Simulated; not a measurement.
# Ta2O5 (Pmmm): further runs

Aim: see how the results for Ta2O5 move with the level of theory and the settings. Levels: PBE, revPBE+D4. Tasks: relaxation of cell and atoms.

All numbers are computed with an electronic-structure code; they aren't measurements. Logs are shortened: lines on timing, memory, paths and dates and some standing lists are left out, and cuts for length are marked.

## Step 1: The crystal as given

It takes space group Pmmm (No. 47, orthorhombic). Conventional cell: a = 3.677 Å, b = 3.897 Å, c = 6.217 Å, α = 90.00°, β = 90.00°, γ = 90.00°. Ta (site symmetry mmm) has 6 O at 1.84 to 1.98 Å as nearest neighbours. Around Ta (site symmetry mmm) lie 6 O at 1.95 to 2.16 Å. Around O (site symmetry mmm) lie 2 Ta at 1.95 Å. O (site symmetry mmm) has 2 Ta at 1.84 Å as nearest neighbours. O (site symmetry mmm) has 2 Ta at 1.95 Å as nearest neighbours. O (site symmetry mm2) has 3 Ta at 1.98 to 2.16 Å and 1 O at 2.25 Å as nearest neighbours.

## Step 2: Relaxation of cell and atoms, PBE

Input file input.yaml:

```yaml
crystal:
  lattice:
    - [3.677, 0.0, 0.0]
    - [0.0, 3.897, 0.0]
    - [0.0, 0.0, 6.217]
  atoms:
    - { symbol: Ta, position: [0.0, 0.0, 0.0] }
    - { symbol: Ta, position: [0.5, 0.0, 0.5] }
    - { symbol: O, position: [0.0, 0.5, 0.0] }
    - { symbol: O, position: [0.5, 0.0, 0.0] }
    - { symbol: O, position: [0.5, 0.5, 0.5] }
    - { symbol: O, position: [0.0, 0.0, 0.681] }
    - { symbol: O, position: [0.0, 0.0, 0.319] }
hamiltonian:
  xc: pbe
  pseudopotentials: { kind: paw }
kpoints:
  mp_grid: { grid: [7, 7, 5] }
scf:
  occupations: { method: fermi_dirac, width: 0.05 }
output:
  forces: true
  stress: true
  eigenvalues: true
relax:
  f_tol: 0.01
  max_steps: 40
  cell: { stress_tol: 0.05 }
```

Potentials or basis: built-in PAW.

Run with:

```console
$ dft run input.yaml --threads 4 --pin off --max-ram 11264MiB --backend cpu --events-out ev --progress --plain --runs-dir out
```

The log of the run:

```text
Warning: RAYON_NUM_THREADS=4 ignored (pool sized by the plan → 4); use --threads N
Engine: dft, aarch64-unknown-linux-gnu
Pseudopotentials: kind: paw
Pseudopotential: Ta, paw, valence charge 13, recommended cutoff 420 eV (normal), Ta.paw
Pseudopotential: O, paw, valence charge 6, recommended cutoff 420 eV (normal), O.paw
Functional definition: PBE
  parameter kappa = 0.804
  parameter beta = 0.06672455060314922
  exchange = pbe_x(kappa = kappa, mu = beta*pi^2/3)
  correlation = pbe_c(beta = beta)
Crystal: 7 atoms, lattice volume = 89.085 Å³
Basis set: ecut = 420 eV, 1749 PW (Γ), exchange–correlation on 50×54×90 points (8 copies of the dense FFT grid, shifted against one another)
Bands: 35, of which v1, the nominal top of the filled ones, is band 28 counted from 1 (27 counted from 0)
Symmetry: 8 space group operations
Space group: Pmmm (ITA 47), of the structure as read, at distance tolerance 4.5e-5 Å
k-points: 48 of 245
Non-local potential: Ta, projectors of the file, l = 0: 3, l = 1: 2, l = 2: 2, l = 3: 1
Non-local potential: O, projectors of the file, l = 0: 2, l = 1: 2, l = 2: 1
PAW form: soft (Blöchl's): semilocal exchange-correlation on the pseudo side does not see the compensation charge
PAW one-centre angular grid: Ta, 590 points (default); XC on 64 Gauss nodes
PAW one-centre angular grid: O, 110 points (default); XC on 64 Gauss nodes
Initial density: superposition of atomic densities (neutral atoms: chi_scale 0, normalization atom), corrected by the library's trained network
Initial wavefunctions: pseudopotential atomic-orbital guess
Functional: x = pbe(κ = 0.804, μ = 0.2195149727645171), c = pbe(β = 0.06672455060314922)
SCF iter   1: F=—  HF=-22706.749554 eV  |F-HF|=—  |Δ(HF+E_count)|=         —  Δρ=8.10e-3  dr2=7.09e-2  ethr=1.77e-3  ⟨swp⟩=5.8  Hψ=6992  notcnv=0  defer=9
preconditioner: auto → Resta (q_TF=auto, 2.525 Å⁻¹)  ε∞=6.2  [insulator: Δε(μ)=0.671 eV  Ē_g=10.894 eV  σ=0.050 eV  W_gap=1.00  n_scr=20 (ndim 8)  ℏωp=24.9 eV  f_vac=0.093  D(μ)=0.00/eV (n_scr^D=0)  ε∞_Penn≈6.2]
SCF iter   2: F=—  HF=-22706.737189 eV  |F-HF|=—  |Δ(HF+E_count)|=   1.24e-2  Δρ=4.04e-3  dr2=1.26e-2  ethr=1.27e-4  ⟨swp⟩=2.2  Hψ=2903  notcnv=0  defer=50
SCF iter   3: F=—  HF=-22706.735726 eV  |F-HF|=—  |Δ(HF+E_count)|=   1.46e-3  Δρ=1.99e-3  dr2=4.39e-3  ethr=2.26e-5  ⟨swp⟩=2.1  Hψ=2241  notcnv=0  defer=50
SCF iter   4: F=—  HF=-22706.735333 eV  |F-HF|=—  |Δ(HF+E_count)|=   3.92e-4  Δρ=4.56e-4  dr2=2.12e-4  ethr=7.84e-6  ⟨swp⟩=2.8  Hψ=2948  notcnv=0  defer=50
SCF iter   5: F=—  HF=-22706.735393 eV  |F-HF|=—  |Δ(HF+E_count)|=   5.96e-5  Δρ=3.87e-4  dr2=1.19e-4  ethr=3.78e-7  ⟨swp⟩=2.0  Hψ=2600  notcnv=0  defer=50
SCF iter   6: F=—  HF=-22706.735377 eV  |F-HF|=—  |Δ(HF+E_count)|=   1.62e-5  Δρ=9.32e-5  dr2=7.47e-6  ethr=2.12e-7  ⟨swp⟩=2.0  Hψ=2502  notcnv=0  defer=50
SCF iter   7: F=—  HF=-22706.735495 eV  |F-HF|=—  |Δ(HF+E_count)|=   1.18e-4  Δρ=6.42e-5  dr2=2.85e-6  ethr=1.33e-8  ⟨swp⟩=2.2  Hψ=2965  notcnv=0  defer=50
[... 104 lines left out ...]
Harris-Foulkes:  -22706.973750 eV  (|F-HF|=4.73e-11)
Internal energy: -22706.973245 eV  (E = F + TS)
E sigma→0 (E₀):  -22706.973497 eV
Entropy (-TS):   -0.000505 eV (-0.072 meV/atom)
Fermi energy:    8.677897 eV
--- Per-component energies (eV) ---
  E_band       = -510.730088
  E_kinetic    = 1596.537736
  E_local      = -3832.620995  (includes V_loc(G=0)·N_el)
  E_nonlocal   = 267.213614
  E_hartree    = 1367.471947
  E_xc         = -801.411727
  E_vxc        = -872.673735  (∫ρ·V_xc dr)
  E_paw        = -17583.464444  (= ΣΔE_a)
  E_vpaw       = -404.143421  (= ΣTr[D̂ρ^β])
  E_aug_tail   = 0.012744  (compensation charges beyond the density's cutoff)
  E_ewald      = -3720.712119
  E_smearing   = -0.000505  (= −TS)
  E_closure    = -0.000000  (closes the sum)
  Σ components = -22706.973750   (vs F -22706.973750, Δ=0.00e0)
--- Forces (eV/Å), atoms counted from 1 ---
  atom   1  Ta     0.00000000     0.00000000     0.00000000
  atom   2  Ta     0.00000000     0.00000000     0.00000000
  atom   3  O     -0.00000000     0.00000000     0.00000000
  atom   4  O      0.00000000    -0.00000000     0.00000000
  atom   5  O      0.00000000     0.00000000     0.00000000
  atom   6  O     -0.00000000     0.00000000     0.00001625
  atom   7  O      0.00000000    -0.00000000    -0.00001625
  max |Σ_I F_I| component: 1.97e-31 eV/Å
--- Stress (GPa, compression-positive) ---
       -0.006384      -0.000000       0.000000
       -0.000000       0.001720      -0.000000
        0.000000      -0.000000       0.027528
  P = ⅓ Tr σ = 0.0076 GPa (0.076 kbar)
--- Band table (eV; the first three rows and the last of 48) ---
  k-point 0: bands = ["-61.6271", "-59.1805", "-28.1795", "-27.9060", "-27.8003", "-25.9909", "-25.8554", "-25.6433", "-10.6069", "-10.2531", "-9.8878", "-8.6550", "-8.6143", "1.8112", "2.8003", "4.7270", "4.8042", "4.8477", "5.4486", "5.5829", "5.7758", "6.1399", "6.4838", "6.5832", "6.8466", "7.4821", "7.6115", "7.8006", "8.9431", "9.3928", "9.7285", "10.6000", "10.8611", "11.7792", "12.9440"]
  k-point 1: bands = ["-61.6271", "-59.1805", "-28.1791", "-27.9060", "-27.8003", "-25.9909", "-25.8562", "-25.6433", "-10.5658", "-10.2580", "-9.8452", "-8.7948", "-8.5891", "2.0927", "2.8483", "4.6603", "4.8264", "4.8284", "5.4264", "5.4754", "5.8623", "6.1319", "6.4370", "6.4935", "6.5317", "7.2835", "7.6032", "7.7999", "9.1554", "9.3958", "9.8125", "10.8020", "10.8561", "11.6812", "13.3799"]
  k-point 2: bands = ["-61.6271", "-59.1805", "-28.1785", "-27.9060", "-27.8002", "-25.9910", "-25.8574", "-25.6433", "-10.4962", "-10.2690", "-9.7373", "-9.0244", "-8.5823", "2.6818", "2.9352", "4.5401", "4.7940", "4.8586", "5.3299", "5.4044", "5.6550", "6.0184", "6.1175", "6.3290", "6.4631", "7.1694", "7.5910", "7.7989", "9.4007", "9.4964", "9.9656", "10.8480", "11.1512", "11.5052", "14.0111"]
  k-point 47: bands = ["-61.6251", "-59.1788", "-28.1593", "-28.0023", "-27.8924", "-26.2059", "-25.8399", "-25.7438", "-9.3940", "-9.1600", "-8.9735", "-8.1025", "-7.2450", "1.2146", "1.6002", "2.0852", "2.7099", "3.0299", "3.0903", "3.8527", "4.0454", "4.4013", "5.0190", "5.2496", "5.3808", "6.3579", "7.5128", "8.4144", "9.4217", "11.7054", "11.8456", "12.5655", "13.9933", "14.2207", "15.7182"]
--- Relaxed structure (7 steps of the walk, 7 accepted, 2 SCFs on fresh bases) ---
  F+E_penalty+E_count = -22706.97374985 eV   max|allowed force component| = 1.625e-5 eV/Å   (the final SCF, on the basis selected at the relaxed cell)
  cell:  # Å, volume = 93.5782 Å³
    - [3.6921192346373015, 1.2684960956185292e-33, -8.721031630592074e-34]
    - [1.3443919729740026e-33, 3.8843130258500342, -1.8537904939836833e-33]
    - [-3.619286612063264e-33, -2.9574071083132046e-33, 6.525065244072001]
  atoms:
    - { symbol: Ta, position: [-1.2341261573011203e-33, -3.530059650990205e-36, -3.9861289918812756e-20] }
    - { symbol: Ta, position: [0.5, -3.53005965099016e-36, 0.49999999999999994] }
    - { symbol: O, position: [-6.155770018242362e-34, 0.5, -3.986128991881275e-20] }
    - { symbol: O, position: [0.5, -3.530059650990182e-36, -3.9861289918812756e-20] }
    - { symbol: O, position: [0.5, 0.5, 0.49999999999999994] }
    - { symbol: O, position: [3.2167286837150867e-34, 8.825149127475529e-36, 0.6796633365882184] }
    - { symbol: O, position: [4.657116866218458e-34, 8.825149127475529e-36, 0.3203366634117817] }
```

It took 27 s on 4 threads of Arm Neoverse V1, shared host; peak memory 0.47 GiB.

What came out:

```
Free energy                            : -22706.9737 eV
Relaxed volume                         : 13.37 Å³/atom
Relaxed cell                           : a = 3.692 Å, b = 3.884 Å, c = 6.525 Å, α = 90.00°, β = 90.00°, γ = 90.00°
Space group after relaxing (to 0.05 Å) : Pmmm (No. 47)
Energy gained by relaxing              : 34.0 meV/atom
Ionic steps                            : 9
Pressure after relaxing                : 0.0 GPa
Band gap on the k mesh                 : 0.48 eV, indirect (least direct gap 0.71 eV)
```

Step by step:
```csv
step,energy change (eV),largest force (eV/Å),volume (Å³)
1,0.0000,0.8487,89.09
2,-0.1934,0.6037,93.52
3,-0.2079,0.0497,93.28
4,-0.2099,0.0031,93.23
5,-0.2098,0.0006,93.27
6,-0.2373,0.0011,93.27
7,-0.2371,0.0045,93.53
8,-0.2369,0.0000,93.58
9,-0.2383,0.0000,93.58
```

Final structure:
```
Ta O
1.0
     3.69212    0.00000    0.00000
     0.00000    3.88431    0.00000
     0.00000    0.00000    6.52507
Ta O
2 5
Direct
  0.00000 0.00000 0.00000
  0.50000 0.00000 0.50000
  0.00000 0.50000 0.00000
  0.50000 0.00000 0.00000
  0.50000 0.50000 0.50000
  0.00000 0.00000 0.67966
  0.00000 0.00000 0.32034
```

Caveat: odd divisions of the mesh miss points on the zone boundary, where band edges often lie, so the gap on the mesh can be too wide; the plane-wave basis is chosen anew once the cell has moved, so the energies of steps on either side of that aren't comparable; the pressure holds a Pulay correction of +0.6 GPa for the finite cutoff; spin-orbit coupling is left out, which moves the levels of the heavy elements.

## Step 3: Relaxation of cell and atoms, revPBE+D4

Changes to input.yaml since step 2:

```diff
@@ -14,4 +14,5 @@
 hamiltonian:
-  xc: pbe
+  xc: revpbe
   pseudopotentials: { kind: paw }
+  dispersion: d4
 kpoints:
@@ -24,2 +25,6 @@
   eigenvalues: true
+  write_density: true
+  write_potential: true
+  elf: true
+  volumetric_format: npy
 relax:
```

Potentials or basis: built-in PAW.

Run with:

```console
$ dft run input.yaml --threads 4 --pin off --max-ram 11264MiB --backend cpu --events-out ev --progress --plain --runs-dir out
```

The log of the run:

```text
Warning: RAYON_NUM_THREADS=4 ignored (pool sized by the plan → 4); use --threads N
Engine: dft, aarch64-unknown-linux-gnu
Pseudopotentials: kind: paw
Pseudopotential: Ta, paw, valence charge 13, recommended cutoff 420 eV (normal), Ta.paw
Pseudopotential: O, paw, valence charge 6, recommended cutoff 420 eV (normal), O.paw
Functional definition: revPBE
  parameter kappa = 1.245
  parameter beta = 0.06672455060314922
  exchange = pbe_x(kappa = kappa, mu = beta*pi^2/3)
  correlation = pbe_c(beta = beta)
Crystal: 7 atoms, lattice volume = 89.085 Å³
Basis set: ecut = 420 eV, 1749 PW (Γ), exchange–correlation on 50×54×90 points (8 copies of the dense FFT grid, shifted against one another)
Bands: 35, of which v1, the nominal top of the filled ones, is band 28 counted from 1 (27 counted from 0)
Symmetry: 8 space group operations
Space group: Pmmm (ITA 47), of the structure as read, at distance tolerance 4.5e-5 Å
[... 162 lines left out ...]
  k-point 47: bands = ["-61.3887", "-58.8862", "-27.9296", "-27.7742", "-27.6522", "-25.9334", "-25.5591", "-25.4627", "-9.2498", "-9.0003", "-8.8087", "-7.9013", "-7.0381", "1.4282", "1.8500", "2.3079", "2.9406", "3.2882", "3.3462", "4.0916", "4.2791", "4.6492", "5.2764", "5.4986", "5.6403", "6.6039", "7.7713", "8.6868", "9.7580", "12.0216", "12.1659", "12.8954", "14.3491", "14.5991", "16.0944"]
--- Relaxed structure (7 steps of the walk, 7 accepted, 2 SCFs on fresh bases) ---
  F+E_penalty+E_count = -22733.34055127 eV   max|allowed force component| = 3.192e-4 eV/Å   (the final SCF, on the basis selected at the relaxed cell)
  cell:  # Å, volume = 92.5818 Å³
    - [3.683837073169593, -2.5766326942251374e-33, 9.514301388569457e-34]
    - [-2.730796195103443e-33, 3.8727593421158546, 1.0082939797305019e-33]
    - [6.70212428955378e-34, 1.6085613733601568e-33, 6.489403914135932]
  atoms:
    - { symbol: Ta, position: [3.988560851021063e-34, 0.0, -2.0008499041279123e-20] }
    - { symbol: Ta, position: [0.49999999999999994, 0.0, 0.49999999999999994] }
    - { symbol: O, position: [3.963241527500496e-34, 0.49999999999999994, -2.0008499041279123e-20] }
    - { symbol: O, position: [0.49999999999999994, 4.277254594724964e-50, -2.000849904127912e-20] }
    - { symbol: O, position: [0.49999999999999994, 0.49999999999999994, 0.49999999999999994] }
    - { symbol: O, position: [-3.148422875009766e-34, -4.276423536147513e-50, 0.6797725527208399] }
    - { symbol: O, position: [-3.541250021534474e-34, -2.1382117680737565e-50, 0.3202274472791602] }
```

rho_z.tsv:

```text
# z_ang	rho[e/angstrom^3]
# format = dft-planar-average/11
# lattice	3.683837073	-0.000000000	0.000000000
# lattice	-0.000000000	3.872759342	0.000000000
# lattice	0.000000000	0.000000000	6.489403914
# sites	7
# site	73	0.000000000	-0.000000000	-0.000000000
# site	73	1.841918537	-0.000000000	3.244701957
# site	8	0.000000000	1.936379671	-0.000000000
# site	8	1.841918537	-0.000000000	-0.000000000
# site	8	1.841918537	1.936379671	3.244701957
# site	8	-0.000000000	0.000000000	4.411318664
# site	8	-0.000000000	0.000000000	2.078085250
0.000000	1.616785e0
0.144209	1.522024e0
0.288418	1.265315e0
0.432627	9.240099e-1
0.576836	6.002473e-1
0.721045	3.608562e-1
[... 37 lines left out ...]
6.200986	1.265315e0
6.345195	1.522024e0
```

v_z.tsv:

```text
# z_ang	v_es[eV]	v_tot[eV]
# format = dft-planar-average/11
# xc	revpbe
# density_cutoff_ev	1680
# datasets	Ta=:simpson_from_first_knot:soft:shift=284195	O=:simpson_from_first_knot:soft:shift=113481
# lattice	3.683837073	-0.000000000	0.000000000
# lattice	-0.000000000	3.872759342	0.000000000
# lattice	0.000000000	0.000000000	6.489403914
# sites	7
# site	73	0.000000000	-0.000000000	-0.000000000
# site	73	1.841918537	-0.000000000	3.244701957
# site	8	0.000000000	1.936379671	-0.000000000
# site	8	1.841918537	-0.000000000	-0.000000000
# site	8	1.841918537	1.936379671	3.244701957
# site	8	-0.000000000	0.000000000	4.411318664
# site	8	-0.000000000	0.000000000	2.078085250
0.000000	-7.383232e0	-2.272025e1
0.144209	-6.453085e0	-2.153945e1
0.288418	-3.864748e0	-1.817990e1
0.432627	-2.410270e-1	-1.332123e1
0.576836	3.847881e0	-7.601061e0
0.721045	7.232391e0	-2.473568e0
[... 37 lines left out ...]
6.200986	-3.864748e0	-1.817990e1
6.345195	-6.453085e0	-2.153945e1
```

It took 28 s on 4 threads of Arm Neoverse V1, shared host; peak memory 0.48 GiB.

Results:

| Item | Value |
| --- | --- |
| Free energy | -22733.3406 eV |
| Relaxed volume | 13.23 Å³/atom |
| Relaxed cell | a = 3.684 Å, b = 3.873 Å, c = 6.489 Å, α = 90.00°, β = 90.00°, γ = 90.00° |
| Space group after relaxing (to 0.05 Å) | Pmmm (No. 47) |
| Energy gained by relaxing | 27.0 meV/atom |
| Ionic steps | 9 |
| Pressure after relaxing | 0.0 GPa |
| Band gap on the k mesh | 0.50 eV, indirect (least direct gap 0.76 eV) |

Step by step:
```csv
step,energy change (eV),largest force (eV/Å),volume (Å³)
1,0.0000,0.7934,89.09
2,-0.1568,0.5672,92.43
3,-0.1678,0.0019,92.33
4,-0.1689,0.0013,92.33
5,-0.1688,0.0004,92.36
6,-0.1881,0.0007,92.36
7,-0.1879,0.0032,92.55
8,-0.1878,0.0004,92.58
9,-0.1887,0.0003,92.58
```

Final structure:
```
Ta O
1.0
     3.68384    0.00000    0.00000
     0.00000    3.87276    0.00000
     0.00000    0.00000    6.48940
Ta O
2 5
Direct
  0.00000 0.00000 0.00000
  0.50000 0.00000 0.50000
  0.00000 0.50000 0.00000
  0.50000 0.00000 0.00000
  0.50000 0.50000 0.50000
  0.00000 0.00000 0.67977
  0.00000 0.00000 0.32023
```

Levels at points of the mesh, in eV from the valence-band top:
```csv
k point,band 25,band 26,band 27,band 28,band 29,band 30,band 31,band 32
"(0.00, 0.00, 0.00)",-1.57,-0.93,-0.78,-0.61,0.61,1.00,1.34,2.25
```

Caveat: odd divisions of the mesh miss points on the zone boundary, where band edges often lie, so the gap on the mesh can be too wide; the plane-wave basis is chosen anew once the cell has moved, so the energies of steps on either side of that aren't comparable; the pressure holds a Pulay correction of +0.6 GPa for the finite cutoff; spin-orbit coupling is left out, which moves the levels of the heavy elements; the PAW data sets come from PBE, with cores solved anew for the run's functional, which leaves a small shift of forces and pressure. As with any semilocal functional, this revPBE gap is likely too small.
